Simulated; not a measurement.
# MgSi (P2_1/m): further runs

The runs below take MgSi through single point, with PBEsol.

Everything below comes from runs of the program. Logs are shortened: lines on timing, memory, paths and dates and some standing lists are left out, and cuts for length are marked.

## 1. The crystal as given

Symmetry: P2_1/m, No. 11, monoclinic system. Conventional cell: a = 4.445 Å, b = 3.618 Å, c = 5.129 Å, α = 90.00°, β = 110.92°, γ = 90.00°. Si (site symmetry m) is surrounded by 2 Si at 2.39 Å and 2 Mg at 2.70 to 2.74 Å. Mg (site symmetry m) has 6 Si at 2.70 to 2.99 Å as nearest neighbours.

The cell comes from a database or a generator and needn't be the stable form of this composition.

## 2. Single point, PBEsol, 18.10 Å³/atom (volume scaled by 0.94)

input.yaml reads:

```yaml
crystal:
  lattice:
    - [4.3540153567, 0.0, 0.0]
    - [0.0, 3.5438182983, 0.0]
    - [-1.7941099989, 0.0, 4.6933214543]
  atoms:
    - { symbol: Si, position: [0.876538, 0.75, 0.846856] }
    - { symbol: Si, position: [0.123462, 0.25, 0.153144] }
    - { symbol: Mg, position: [0.340578, 0.25, 0.716522] }
    - { symbol: Mg, position: [0.659422, 0.75, 0.283478] }
kpoints:
  mp_grid: { grid: [7, 7, 6] }
scf:
  occupations: { method: fermi_dirac, width: 0.05 }
hamiltonian:
  xc: pbesol
  pseudopotentials: { kind: all_electron, lapw: { basis_error: 0.001 } }
output:
  forces: true
  stress: true
  eigenvalues: true
```

Potentials or basis: all-electron LAPW, scalar-relativistic.

Started as:

```sh
$ dft run input.yaml --threads 2 --pin off --max-ram 8192MiB --backend cpu --events-out ev --progress --plain --runs-dir out
```

The log of the run:

```text
Warning: RAYON_NUM_THREADS=2 ignored (pool sized by the plan → 2); use --threads N
LAPW: plane waves up to 7.644 Å⁻¹, error target 1.0e-3 eV per atom; small_component_spin mean_spin; Mg in spheres of 1.226 Å, 10 of its electrons in bands, Dirac shells []; Si in spheres of 1.171 Å, 12 of its electrons in bands, Dirac shells [] (how accurate: hamiltonian.pseudopotentials.lapw.basis_error, Limitations)
Engine: dft, x86_64-unknown-linux-gnu
Pseudopotentials: kind: all_electron
Pseudopotential: Si, LAPW, valence charge 12, lapw/all_electron/scalar/gaussian/Si, Koelling and Harmon's equation, gaussian nucleus
Pseudopotential: Mg, LAPW, valence charge 10, lapw/all_electron/scalar/gaussian/Mg, Koelling and Harmon's equation, gaussian nucleus
Functional definition: PBEsol
  exchange = pbesol_x
  correlation = pbesol_c
Crystal: 4 atoms, lattice volume = 72.417 Å³
Basis set: ecut = 222.5993821479816 eV, 553 PW (Γ), exchange–correlation at level 2
Bands: 27, of which v1, the nominal top of the filled ones, is band 22 counted from 1 (21 counted from 0)
Symmetry: 4 space group operations
Space group: P21/m (ITA 11), of the structure as read, at distance tolerance 4.2e-5 Å
k-points: 88 of 294
Non-local potential: Si, projectors of the file, none
Non-local potential: Mg, projectors of the file, none
Initial density: superposition of atomic densities (chi_scale 0.1, normalization cell, long waves kept (reshape's long-wave potential 0.01 eV rms))
Initial wavefunctions: plane waves of lowest kinetic energy (no species holds an atomic orbital)
Functional: x = pbesol(κ = 0.804, μ = 0.12345679012345678), c = pbesol(β = 0.046)
iter 1 solved again at ethr=4.25e-3 eV; its pass at ethr=1.00e-1 eV (dr2=1.87e0 eV) is discarded
SCF iter   1: F=—  HF=-26635.967948 eV  |F-HF|=—  |Δ(HF+E_count)|=         —  Δρ=3.20e-2  dr2=1.87e0  ethr=4.25e-3  ⟨swp⟩=2.0  Hψ=16215  notcnv=0
preconditioner: auto → Kerker (q_TF=auto, 2.511 Å⁻¹)  [metal: Δε(μ)=0.066 eV  Ē_g=7.892 eV  σ=0.050 eV  W_gap=0.31  n_scr=22 (ndim 8)  ℏωp=15.1 eV  f_vac=0.000  D(μ)=0.91/eV (n_scr^D=2)]
SCF iter   2: F=—  HF=-26635.654326 eV  |F-HF|=—  |Δ(HF+E_count)|=   3.14e-1  Δρ=2.19e-2  dr2=9.29e-1  ethr=4.25e-3  ⟨swp⟩=2.0  Hψ=6729  notcnv=0
iter 3 solved again at ethr=1.06e-4 eV; its pass at ethr=2.11e-3 eV (dr2=4.66e-2 eV) is discarded
SCF iter   3: F=—  HF=-26635.379933 eV  |F-HF|=—  |Δ(HF+E_count)|=   2.74e-1  Δρ=4.82e-3  dr2=4.61e-2  ethr=1.06e-4  ⟨swp⟩=2.0  Hψ=12052  notcnv=0
SCF iter   4: F=—  HF=-26635.369564 eV  |F-HF|=—  |Δ(HF+E_count)|=         —  Δρ=1.10e-3  dr2=1.13e-3  ethr=1.05e-4  ⟨swp⟩=2.9  Hψ=6880  notcnv=0
the basis was enlarged: its passes take 452.9 KiB over the memory plan, 2 of 2 planned eigensolver slots
SCF iter   5: F=—  HF=-26635.367773 eV  |F-HF|=—  |Δ(HF+E_count)|=   1.79e-3  Δρ=6.19e-4  dr2=4.13e-4  ethr=2.56e-6  ⟨swp⟩=2.1  Hψ=6281  notcnv=0
SCF iter   6: F=—  HF=-26635.367719 eV  |F-HF|=—  |Δ(HF+E_count)|=   5.41e-5  Δρ=1.66e-4  dr2=2.83e-5  ethr=9.38e-7  ⟨swp⟩=2.0  Hψ=6276  notcnv=0
SCF iter   7: F=—  HF=-26635.367715 eV  |F-HF|=—  |Δ(HF+E_count)|=   4.09e-6  Δρ=3.82e-5  dr2=1.64e-6  ethr=6.42e-8  ⟨swp⟩=2.1  Hψ=6288  notcnv=0
SCF iter   8: F=—  HF=-26635.367714 eV  |F-HF|=—  |Δ(HF+E_count)|=   7.54e-7  Δρ=1.85e-5  dr2=2.46e-7  ethr=3.73e-9  ⟨swp⟩=2.0  Hψ=6279  notcnv=0
SCF iter   9: F=-26635.367714 eV  HF=-26635.367714 eV  |F-HF|=1.76e-9  |Δ(HF+E_count)|=   4.72e-9  Δρ=3.69e-6  dr2=1.36e-8  ethr=5.59e-10  ⟨swp⟩=2.0  Hψ=6275  notcnv=0
SCF 1 converged in 9 iterations: F = -26635.367714 eV  dr2 = 1.36e-8
SCF converged after 9 iterations
Free energy (F): -26635.367714 eV
Harris-Foulkes:  -26635.367714 eV  (|F-HF|=1.76e-9)
Internal energy: -26635.358374 eV  (E = F + TS)
E sigma→0 (E₀):  -26635.363044 eV
Entropy (-TS):   -0.009340 eV (-2.335 meV/atom)
Fermi energy:    8.201524 eV
--- Per-component energies (eV) ---
  E_band       = -2121.054558
  E_kinetic    = 26691.836426
  E_xc         = -1979.818116
  E_electrostatic = -51347.376684  (all electrons and nuclei)
  E_smearing   = -0.009340  (= −TS)
  E_closure    = 0.000000  (closes the sum)
  E_atoms      = -26620.284126  (free atoms, spherical and without spin; not in F)
  Σ components = -26635.367714   (vs F -26635.367714, Δ=0.00e0)
  Basis errors (estimates in eV, not in F): energy 4.6e-4 per atom: plane waves 4.1e-4 (2.3e-4 summed), levels above the bands 5.2e-37, relativity 5.3e-9, radial functions 5.0e-5, core shells 1.8e-12; eigenvalues (radial functions only) 3.4e-6; not estimated: angular momenta, meshes, grids; target (lapw.basis_error) 1.0e-3; muffin-tin radii Mg 1.226 Å, Si 1.171 Å
--- Forces (eV/Å), atoms counted from 1 ---
  atom   1  Si     0.07948852     0.00000000    -0.22815851
  atom   2  Si    -0.07948852    -0.00000000     0.22815851
  atom   3  Mg    -0.05694891    -0.00000000    -0.00594096
  atom   4  Mg     0.05694891     0.00000000     0.00594096
  max |Σ_I F_I| component: 0.00e0 eV/Å
--- Stress (GPa, compression-positive) ---
        2.617681       0.000000      -0.898431
        0.000000       2.890089      -0.000000
       -0.898431      -0.000000       4.336031
  P = ⅓ Tr σ = 3.2813 GPa (32.813 kbar)
--- Band table (eV; the first three rows and the last of 88) ---
  k-point 0: bands = ["-125.2634", "-125.2591", "-81.5521", "-81.5395", "-81.5346", "-81.5303", "-81.5233", "-81.5229", "-67.5633", "-67.5619", "-34.5258", "-34.5227", "-34.5118", "-34.5091", "-34.5053", "-34.4949", "-3.2975", "3.0475", "4.1132", "5.3791", "6.7780", "6.9955", "8.8745", "9.5852", "10.1173", "13.1145", "14.6793"]
  k-point 1: bands = ["-125.2634", "-125.2591", "-81.5521", "-81.5395", "-81.5346", "-81.5303", "-81.5233", "-81.5229", "-67.5632", "-67.5620", "-34.5262", "-34.5222", "-34.5113", "-34.5084", "-34.5057", "-34.4956", "-3.1905", "1.9660", "5.0206", "5.5426", "6.8411", "7.0080", "9.0074", "9.7204", "10.8964", "12.3256", "13.8686"]
  k-point 2: bands = ["-125.2634", "-125.2591", "-81.5521", "-81.5395", "-81.5346", "-81.5303", "-81.5233", "-81.5229", "-67.5630", "-67.5622", "-34.5270", "-34.5215", "-34.5102", "-34.5068", "-34.5067", "-34.4974", "-2.9360", "0.8546", "4.8351", "6.6792", "6.9812", "7.2040", "9.9596", "10.0815", "11.4398", "12.2383", "12.5410"]
  k-point 87: bands = ["-125.2617", "-125.2608", "-81.5495", "-81.5472", "-81.5302", "-81.5299", "-81.5232", "-81.5230", "-67.5625", "-67.5623", "-34.5247", "-34.5246", "-34.5140", "-34.5134", "-34.5017", "-34.4995", "-0.5746", "0.8970", "3.6053", "4.9203", "5.0113", "6.1447", "8.5621", "9.0580", "9.9070", "10.5906", "14.6320"]
```

Wall time 14 s (2 threads of AMD EPYC 7R43 (Zen 3), shared host); peak memory 0.5 GiB.

What came out:

```
Free energy            : -26635.3677 eV
Pressure               : 3.3 GPa
Largest force          : 0.242 eV/Å
Band gap on the k mesh : none (metal or under the smearing width)
```

## 3. Single point, PBEsol, 18.49 Å³/atom (volume scaled by 0.96)

Edit input.yaml of step 2 so:

```diff
@@ -2,5 +2,5 @@
   lattice:
-    - [4.3540153567, 0.0, 0.0]
-    - [0.0, 3.5438182983, 0.0]
-    - [-1.7941099989, 0.0, 4.6933214543]
+    - [4.384678447, 0.0, 0.0]
+    - [0.0, 3.5687755875, 0.0]
+    - [-1.8067449927, 0.0, 4.7263741028]
   atoms:
```

Potentials or basis: all-electron LAPW, scalar-relativistic.

Started as:

```sh
$ dft run input.yaml --threads 2 --pin off --max-ram 8192MiB --backend cpu --events-out ev --progress --plain --runs-dir out
```

Run time: 14 s. Hardware: 2 threads of AMD EPYC 7R43 (Zen 3), shared host; peak memory 0.49 GiB.

The run converged. Its results:

```yaml
Free_energy: -26635.3912 eV
Pressure: 1.6 GPa
Largest_force: 0.156 eV/Å
Band_gap_on_the_k_mesh: none (metal or under the smearing width)
```

## 4. Single point, PBEsol, 18.87 Å³/atom (volume scaled by 0.98)

Edit input.yaml of step 3 so:

```diff
@@ -2,5 +2,5 @@
   lattice:
-    - [4.384678447, 0.0, 0.0]
-    - [0.0, 3.5687755875, 0.0]
-    - [-1.8067449927, 0.0, 4.7263741028]
+    - [4.4149185642, 0.0, 0.0]
+    - [0.0, 3.5933886107, 0.0]
+    - [-1.8192056967, 0.0, 4.7589708164]
   atoms:
```

Started as:

```sh
$ dft run input.yaml --threads 2 --pin off --max-ram 8192MiB --backend cpu --events-out ev --progress --plain --runs-dir out
```

Run time: 13 s. Hardware: 2 threads of AMD EPYC 7R43 (Zen 3), shared host; peak memory 0.48 GiB.

Results (log left out):

* Free energy: -26635.3996 eV
* Pressure: 0.2 GPa
* Largest force: 0.093 eV/Å
* Band gap on the k mesh: none (metal or under the smearing width)

## 5. Single point, PBEsol, 19.26 Å³/atom

Edit input.yaml of step 4 so:

```diff
@@ -2,5 +2,5 @@
   lattice:
-    - [4.4149185642, 0.0, 0.0]
-    - [0.0, 3.5933886107, 0.0]
-    - [-1.8192056967, 0.0, 4.7589708164]
+    - [4.44475, 0.0, 0.0]
+    - [0.0, 3.617669, 0.0]
+    - [-1.831498, 0.0, 4.791127]
   atoms:
```

Started as:

```sh
$ dft run input.yaml --threads 2 --pin off --max-ram 8192MiB --backend cpu --events-out ev --progress --plain --runs-dir out
```

It took 15 s on 2 threads of AMD EPYC 7R43 (Zen 3), shared host; peak memory 0.5 GiB.

It converged, with:

- Free energy: -26635.3945 eV
- Pressure: -1.2 GPa
- Largest force: 0.088 eV/Å
- Band gap on the k mesh: none (metal or under the smearing width)

## 6. Single point, PBEsol, 19.65 Å³/atom (volume scaled by 1.02)

Edit input.yaml of step 5 so:

```diff
@@ -2,5 +2,5 @@
   lattice:
-    - [4.44475, 0.0, 0.0]
-    - [0.0, 3.617669, 0.0]
-    - [-1.831498, 0.0, 4.791127]
+    - [4.4741862883, 0.0, 0.0]
+    - [0.0, 3.6416277711, 0.0]
+    - [-1.8436274793, 0.0, 4.8228572426]
   atoms:
```

Potentials or basis: all-electron LAPW, scalar-relativistic.

Started as:

```sh
$ dft run input.yaml --threads 2 --pin off --max-ram 8192MiB --backend cpu --events-out ev --progress --plain --runs-dir out
```

Run time: 16 s. Hardware: 2 threads of AMD EPYC 7R43 (Zen 3), shared host; peak memory 0.49 GiB.

Results (log left out):

```
Free energy            : -26635.3772 eV
Pressure               : -2.4 GPa
Largest force          : 0.135 eV/Å
Band gap on the k mesh : none (metal or under the smearing width)
```

## 7. Single point, PBEsol, 20.03 Å³/atom (volume scaled by 1.04)

Edit input.yaml of step 6 so:

```diff
@@ -2,5 +2,5 @@
   lattice:
-    - [4.4741862883, 0.0, 0.0]
-    - [0.0, 3.6416277711, 0.0]
-    - [-1.8436274793, 0.0, 4.8228572426]
+    - [4.5032402601, 0.0, 0.0]
+    - [0.0, 3.6652753673, 0.0]
+    - [-1.8555994218, 0.0, 4.8541753749]
   atoms:
```

Started as:

```sh
$ dft run input.yaml --threads 2 --pin off --max-ram 8192MiB --backend cpu --events-out ev --progress --plain --runs-dir out
```

Wall time 14 s (2 threads of AMD EPYC 7R43 (Zen 3), shared host); peak memory 0.46 GiB.

It converged, with:

| Property | Result |
| --- | --- |
| Free energy | -26635.3490 eV |
| Pressure | -3.5 GPa |
| Largest force | 0.194 eV/Å |
| Band gap on the k mesh | none (metal or under the smearing width) |

## 8. Single point, PBEsol, 20.42 Å³/atom (volume scaled by 1.06)

Edit input.yaml of step 7 so:

```diff
@@ -2,5 +2,5 @@
   lattice:
-    - [4.5032402601, 0.0, 0.0]
-    - [0.0, 3.6652753673, 0.0]
-    - [-1.8555994218, 0.0, 4.8541753749]
+    - [4.5319240925, 0.0, 0.0]
+    - [0.0, 3.6886216997, 0.0]
+    - [-1.867418845, 0.0, 4.8850945231]
   atoms:
```

Started as:

```sh
$ dft run input.yaml --threads 2 --pin off --max-ram 8192MiB --backend cpu --events-out ev --progress --plain --runs-dir out
```

Wall time 13 s (2 threads of AMD EPYC 7R43 (Zen 3), shared host); peak memory 0.48 GiB.

Results (log left out):

- Free energy: -26635.3109 eV
- Pressure: -4.4 GPa
- Largest force: 0.253 eV/Å
- Band gap on the k mesh: none (metal or under the smearing width)

## 9. The reference run

An earlier run on the cell as given: functional PBEsol; potentials or basis all-electron LAPW, scalar-relativistic; cutoff 209 eV (chosen from the basis error); basis error allowed 0.001 eV/atom; k mesh 7 × 7 × 6; occupations fermi-dirac, width 0.05 eV; no spin polarisation.

* Pressure: -1.2 GPa
* Largest force: 0.088 eV/Å
* Band gap on the k mesh: none (metal or under the smearing width)
* Loewdin charges: Si -1.08; Mg +1.31 e
